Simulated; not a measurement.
# Te$_{2}$Mo (P6_3/mmc), zone-centre modes

All numbers below come from DFT PBE+D3(BJ), scalar-relativistic, plane waves, PAW. Cutoff 420 eV, Γ-centred 12×12×2 k-points, Gaussian smearing of 0.05 eV. No spin polarisation.

Zero of the scan (relaxed at this level):

```
CELL_PARAMETERS angstrom
3.49640 0.00000 0.00000
-1.74820 3.02797 0.00000
0.00000 0.00000 13.70084
ATOMIC_POSITIONS crystal
Te 0.33333 0.66667 0.61734
Te 0.66667 0.33333 0.11734
Te 0.33333 0.66667 0.88266
Te 0.66667 0.33333 0.38266
Mo 0.33333 0.66667 0.25000
Mo 0.66667 0.33333 0.75000
```

Harmonic modes by finite displacements of 0.02 Å, without the LO–TO term.

Question: At this geometry, is the structure stable against these modes?

Answer: Yes: no mode is imaginary beyond 10 cm⁻¹, and only the three translations lie near zero.

Question: List the wavenumbers in cm⁻¹.

Answer: 0, 0, 0, 31, 31, 46, 116, 116, 119, 119, 170, 177, 234, 234, 234, 234, 284, 290.

Cost: 1 run of about 4.2 core-minutes, on Arm Neoverse V1 (shared hosts).